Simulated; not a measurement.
# EuSe (Fm-3m): single point with PBE

Aim: the single point of EuSe with PBE.

All numbers are computed with an electronic-structure code; they aren't measurements. Logs are shortened: lines on timing, memory, paths and dates and some standing lists are left out, and cuts for length are marked.

## (1) Starting point

Symmetry: Fm-3m, No. 225, cubic system. The conventional cell has a = 6.191 Å, b = 6.191 Å, c = 6.191 Å, α = 90.00°, β = 90.00°, γ = 90.00°. Eu (site symmetry m-3m) is surrounded by 6 Se at 3.10 Å. Se (site symmetry m-3m) is surrounded by 6 Eu at 3.10 Å.

## (2) Single point, PBE, collinear spin, ferromagnetic start

File input.yaml:

```yaml
crystal:
  lattice:
    - [0.0, 3.0955, 3.0955]
    - [3.0955, 0.0, 3.0955]
    - [3.0955, 3.0955, 0.0]
  atoms:
    - { symbol: Eu, position: [0.0, 0.0, 0.0], spin: 8.5 }
    - { symbol: Se, position: [0.5, 0.5, 0.5] }
hamiltonian:
  xc: pbe
  pseudopotentials: { kind: paw }
magnetization:
  spin_polarized: true
kpoints:
  mp_grid: { grid: [8, 8, 8] }
scf:
  occupations: { method: fermi_dirac, width: 0.05 }
output:
  forces: true
  stress: true
  eigenvalues: true
  write_density: true
  write_potential: true
  elf: true
  volumetric_format: npy
```

Potentials or basis: built-in PAW.

Command:

```console
$ dft run input.yaml --threads 2 --pin off --max-ram 5120MiB --backend cpu --events-out ev --progress --plain --runs-dir out
```

Output:

```text
Warning: where an SCF of this run starts from atoms to list the orders of its open shells, Eu (site 0, from 0) starts with 6.32 μB on its 4f shell and 0.68 μB on its 5d shell, in the place of the 8.50 μB that the deck gives it: its open shells can hold no more by Hund's first rule. To start from spheres of the given moment, type scf.initial_density.shell_occupations: []
Warning: RAYON_NUM_THREADS=2 ignored (pool sized by the plan → 2); use --threads N
Engine: dft, aarch64-unknown-linux-gnu
Pseudopotentials: kind: paw
Pseudopotential: Eu, paw, valence charge 17, recommended cutoff 420 eV (normal), Eu.paw
Pseudopotential: Se, paw, valence charge 16, recommended cutoff 420 eV (normal), Se.paw
Functional definition: PBE
  parameter kappa = 0.804
  parameter beta = 0.06672455060314922
  exchange = pbe_x(kappa = kappa, mu = beta*pi^2/3)
  correlation = pbe_c(beta = beta)
Crystal: 2 atoms, lattice volume = 59.323 Å³
Basis set: ecut = 420 eV, 1211 PW (Γ), exchange–correlation on 60×60×60 points (8 copies of the dense FFT grid, shifted against one another)
Bands: 25, of which v1, the nominal top of the filled ones, is band 17 counted from 1 (16 counted from 0)
Symmetry: 48 space group operations
Space group: Fm-3m (ITA 225), of the structure as read, at distance tolerance 3.9e-5 Å
Magnetic group: BNS 225.116 (UNI 1618), of the structure as read, at distance tolerance 3.9e-5 Å
k-points: 29 of 512
Non-local potential: Eu, projectors of the file, l = 0: 3, l = 1: 2, l = 2: 2, l = 3: 3
Non-local potential: Se, projectors of the file, l = 0: 2, l = 1: 2, l = 2: 3, l = 3: 1
PAW form: soft (Blöchl's): semilocal exchange-correlation on the pseudo side does not see the compensation charge
PAW one-centre angular grid: Eu, 590 points (default); XC on 64 Gauss nodes
PAW one-centre angular grid: Se, 590 points (default); XC on 64 Gauss nodes
Initial density: superposition of atomic densities (chi_scale 0.1, normalization cell)
Starting moments: Σ|m| = 8.5 μB on 1 of 2 sites
Initial wavefunctions: pseudopotential atomic-orbital guess
Functional: x = pbe(κ = 0.804, μ = 0.2195149727645171), c = pbe(β = 0.06672455060314922)
iter 1 solved again at ethr=2.21e-3 eV; its pass at ethr=3.10e-3 eV (dr2=7.30e-1 eV) is discarded
SCF iter   1: F=—  HF=-14238.565499 eV  |F-HF|=—  |Δ(HF+E_count)|=         —  Δρ=4.05e-2 (↑4.05e-2 ↓2.06e-2)  dr2=7.27e-1  dr2_m=4.12e-1  M=6.854 μB ∫|m|=6.962 μB  β_m=0.30  ethr=2.21e-3  ⟨swp⟩=1.0  Hψ=7374  notcnv=0
Mixer restart at iter 1: flushing history
preconditioner: auto → Kerker (q_TF=auto, 2.474 Å⁻¹)  [metal: Δε(μ)=0.045 eV  Ē_g=11.900 eV  σ=0.050 eV  W_gap=0.22  n_scr=14 (ndim 8)  ℏωp=22.1 eV  f_vac=0.000  D(μ)=3.90/eV (n_scr^D=50)]
spin=Collinear: Kerker preconditioning applied to the charge; magnetization (m = ρ↑ − ρ↓) channel mixes plain (no charge-response kernel on spin).
SCF iter   2: F=—  HF=-14238.861234 eV  |F-HF|=—  |Δ(HF+E_count)|=   2.96e-1  Δρ=2.68e-2 (↑2.68e-2 ↓1.48e-2)  dr2=3.89e-1  dr2_m=1.84e-1  M=6.860 μB ∫|m|=6.972 μB  β_m=0.52  ethr=2.20e-3  ⟨swp⟩=2.5  Hψ=2228  notcnv=0
SCF iter   3: F=—  HF=-14239.350978 eV  |F-HF|=—  |Δ(HF+E_count)|=   4.90e-1  Δρ=1.53e-2 (↑1.53e-2 ↓4.66e-3)  dr2=1.53e-1  dr2_m=3.73e-2  M=6.913 μB ∫|m|=7.041 μB  β_m=0.67  ethr=1.18e-3  ⟨swp⟩=2.5  Hψ=2868  notcnv=0  defer=6
SCF iter   4: F=—  HF=-14239.611720 eV  |F-HF|=—  |Δ(HF+E_count)|=         —  Δρ=5.14e-3 (↑5.14e-3 ↓3.05e-3)  dr2=5.14e-2  dr2_m=1.80e-3  M=6.977 μB ∫|m|=7.112 μB  β_m=0.67  ethr=4.63e-4  ⟨swp⟩=3.4  Hψ=3188  notcnv=0  defer=16
Mixer restart at iter 4: flushing history
SCF iter   5: F=—  HF=-14239.644153 eV  |F-HF|=—  |Δ(HF+E_count)|=   3.24e-2  Δρ=3.21e-3 (↑3.21e-3 ↓1.87e-3)  dr2=2.59e-2  dr2_m=4.46e-4  M=6.983 μB ∫|m|=7.121 μB  β_m=0.84  ethr=1.56e-4  ⟨swp⟩=3.4  Hψ=2850  notcnv=0  defer=26
SCF iter   6: F=—  HF=-14239.655346 eV  |F-HF|=—  |Δ(HF+E_count)|=   1.12e-2  Δρ=8.84e-4 (↑8.29e-4 ↓8.84e-4)  dr2=2.97e-3  dr2_m=1.58e-5  M=6.991 μB ∫|m|=7.128 μB  β_m=0.76  ethr=7.86e-5  ⟨swp⟩=3.2  Hψ=3052  notcnv=0  defer=26
SCF iter   7: F=—  HF=-14239.653186 eV  |F-HF|=—  |Δ(HF+E_count)|=   2.16e-3  Δρ=9.16e-4 (↑9.16e-4 ↓5.47e-4)  dr2=8.57e-4  dr2_m=6.57e-5  M=6.991 μB ∫|m|=7.127 μB  β_m=0.88  ethr=9.00e-6  ⟨swp⟩=2.2  Hψ=2978  notcnv=0  defer=26
SCF iter   8: F=—  HF=-14239.654947 eV  |F-HF|=—  |Δ(HF+E_count)|=   1.76e-3  Δρ=3.74e-4 (↑3.74e-4 ↓2.01e-4)  dr2=2.17e-4  dr2_m=1.87e-5  M=6.990 μB ∫|m|=7.125 μB  β_m=0.81  ethr=2.60e-6  ⟨swp⟩=2.1  Hψ=2479  notcnv=0  defer=26
SCF iter   9: F=—  HF=-14239.654914 eV  |F-HF|=—  |Δ(HF+E_count)|=   3.35e-5  Δρ=3.56e-4 (↑3.56e-4 ↓1.14e-4)  dr2=1.18e-4  dr2_m=1.47e-5  M=6.989 μB ∫|m|=7.125 μB  β_m=0.72  ethr=6.58e-7  ⟨swp⟩=2.0  Hψ=2442  notcnv=0  defer=26
SCF iter  10: F=—  HF=-14239.654943 eV  |F-HF|=—  |Δ(HF+E_count)|=   2.96e-5  Δρ=1.70e-4 (↑1.70e-4 ↓5.61e-5)  dr2=2.39e-5  dr2_m=3.83e-6  M=6.989 μB ∫|m|=7.125 μB  β_m=0.86  ethr=3.58e-7  ⟨swp⟩=2.3  Hψ=1873  notcnv=0  defer=26
SCF iter  11: F=—  HF=-14239.651508 eV  |F-HF|=—  |Δ(HF+E_count)|=   3.44e-3  Δρ=5.62e-5 (↑5.62e-5 ↓1.48e-5)  dr2=1.87e-6  dr2_m=4.30e-7  M=6.989 μB ∫|m|=7.125 μB  β_m=0.93  ethr=7.24e-8  ⟨swp⟩=2.0  Hψ=2122  notcnv=0  defer=26
SCF iter  12: F=—  HF=-14239.651510 eV  |F-HF|=—  |Δ(HF+E_count)|=   1.53e-6  Δρ=3.34e-6 (↑3.34e-6 ↓2.20e-6)  dr2=9.69e-9  dr2_m=1.56e-9  M=6.989 μB ∫|m|=7.126 μB  β_m=0.86  ethr=5.65e-9  ⟨swp⟩=2.0  Hψ=2135  notcnv=0  defer=26
SCF iter  13: F=-14239.651510 eV  HF=-14239.651510 eV  |F-HF|=2.28e-9  |Δ(HF+E_count)|=   2.63e-8  Δρ=1.92e-6 (↑1.92e-6 ↓8.37e-7)  dr2=1.95e-9  dr2_m=5.37e-10  M=6.989 μB ∫|m|=7.126 μB  ethr=2.94e-11  ⟨swp⟩=7.9  Hψ=8796  notcnv=0
SCF 1 converged in 13 iterations: F = -14239.651510 eV  dr2 = 1.95e-9
SCF converged after 13 iterations
Magnetization: 6.9894 μB (19.9947 up, 13.0053 down)
Absolute magnetization: 7.1208 μB (∫|ρ↑−ρ↓|, with the PAW one-centre terms)
Spin contamination: 0.0105 ħ² per cell (⟨S²⟩ above its minimum at these occupations)
Per-site moments (μB) at R_I (Å): [(6.806108704173687, 1.27689375), (-0.06225864949804002, 1.27689375)]
Free energy (F): -14239.651510 eV
Harris-Foulkes:  -14239.651510 eV  (|F-HF|=2.28e-9)
Internal energy: -14239.643184 eV  (E = F + TS)
E sigma→0 (E₀):  -14239.647347 eV
Entropy (-TS):   -0.008326 eV (-4.163 meV/atom)
Fermi energy:    10.607959 eV
--- Per-component energies (eV) ---
  E_band       = -374.211687
  E_kinetic    = 471.285567
  E_local      = -4404.504443  (includes V_loc(G=0)·N_el)
  E_nonlocal   = -122.842559
  E_hartree    = 1993.665715
  E_xc         = -282.883560
  E_vxc        = -302.952086  (∫ρ·V_xc dr)
  E_paw        = -8299.028700  (= ΣΔE_a)
  E_vpaw       = -2.527292  (= ΣTr[D̂ρ^β])
  E_aug_tail   = -0.000600  (compensation charges beyond the density's cutoff)
  E_ewald      = -3595.334603
  E_smearing   = -0.008326  (= −TS)
  E_closure    = 0.000000  (closes the sum)
  Σ components = -14239.651510   (vs F -14239.651510, Δ=0.00e0)
--- Forces (eV/Å), atoms counted from 1 ---
  atom   1  Eu    -0.00000000     0.00000000     0.00000000
  atom   2  Se     0.00000000    -0.00000000     0.00000000
  max |Σ_I F_I| component: 1.89e-30 eV/Å
--- Stress (GPa, compression-positive) ---
       -1.607763       0.000000      -0.000000
       -0.000000      -1.607763       0.000000
        0.000000      -0.000000      -1.607763
  P = ⅓ Tr σ = -1.6078 GPa (-16.078 kbar)
--- Band table (eV; the first three rows and the last of 58) ---
  k-point 0 ↑: bands = ["-37.3001", "-37.3001", "-37.2951", "-37.2951", "-37.2951", "-30.9388", "-9.6828", "-9.6828", "-9.6828", "-2.9716", "8.1828", "8.1828", "8.1828", "10.1835", "10.3109", "10.3109", "10.3109", "10.6337", "10.6337", "10.6337", "11.1044", "11.6750", "11.6750", "11.6750", "12.4699"]
  k-point 1 ↑: bands = ["-37.3001", "-37.3001", "-37.2951", "-37.2951", "-37.2951", "-30.9377", "-9.7182", "-9.6850", "-9.6850", "-2.8753", "7.5626", "7.9778", "7.9778", "10.1789", "10.2880", "10.2880", "10.3115", "10.4371", "10.4941", "10.4941", "11.5669", "11.9418", "11.9418", "12.2330", "13.0299"]
  k-point 2 ↑: bands = ["-37.3001", "-37.3001", "-37.2951", "-37.2951", "-37.2951", "-30.9350", "-9.8010", "-9.6902", "-9.6902", "-2.6375", "6.5285", "7.5590", "7.5590", "10.1697", "10.2467", "10.2467", "10.3129", "10.3336", "10.3531", "10.3531", "11.9147", "12.5853", "12.5853", "13.6485", "14.2938"]
  k-point 28 ↓: bands = ["-37.3122", "-37.3121", "-37.3068", "-37.3068", "-37.3068", "-27.8366", "-7.5148", "-7.5148", "-7.4923", "-2.4700", "6.9253", "7.2133", "7.2133", "12.8699", "12.8699", "14.4303", "14.7650", "14.8491", "14.8491", "14.9980", "15.1139", "15.1975", "15.1975", "15.3308", "16.0904"]
```

It took 5.5 s on 2 threads of Arm Neoverse V1, shared host; peak memory 0.43 GiB.

What came out:

```
Free energy            : -14239.6515 eV
Pressure               : -1.6 GPa
Band gap on the k mesh : none (metal or under the smearing width)
Net moment             : 6.99 μB per cell
Absolute moment        : 7.12 μB per cell
Site moments           : Eu +6.81; Se -0.06 μB
```

Levels at points of the mesh, in eV from the Fermi level:
Spin up:
| k point | band 17 | band 18 | band 19 | band 20 | band 21 | band 22 | band 23 | band 24 |
| --- | --- | --- | --- | --- | --- | --- | --- | --- |
| (0.00, 0.00, 0.00) | -0.30 | 0.03 | 0.03 | 0.03 | 0.50 | 1.07 | 1.07 | 1.07 |
| (0.00, 0.00, -0.50) | -0.33 | -0.33 | -0.30 | -0.29 | 2.60 | 3.13 | 3.34 | 3.34 |
| (0.00, -0.50, -0.50) | -0.34 | -0.34 | -0.31 | -0.14 | -0.14 | 2.70 | 2.89 | 4.07 |
Spin down:
```tsv
k point	band 10	band 11	band 12	band 13	band 14	band 15	band 16	band 17
(0.00, 0.00, 0.00)	-13.59	-2.26	-2.26	-2.26	1.04	1.80	1.80	1.80
(0.00, 0.00, -0.50)	-12.79	-4.92	-3.41	-3.41	2.62	3.98	4.00	4.00
(0.00, -0.50, -0.50)	-13.27	-3.67	-2.72	-2.72	-0.06	3.34	3.79	4.15
```

Caveat: spin-orbit coupling is left out, which moves the levels of the heavy elements; a cell with one magnetic atom can't hold antiferromagnetic order, which such compounds often take; without U or exact exchange the f levels are misplaced, which can close gaps and shift moments and volumes. The state reached can hang on the start; a lower one may exist.
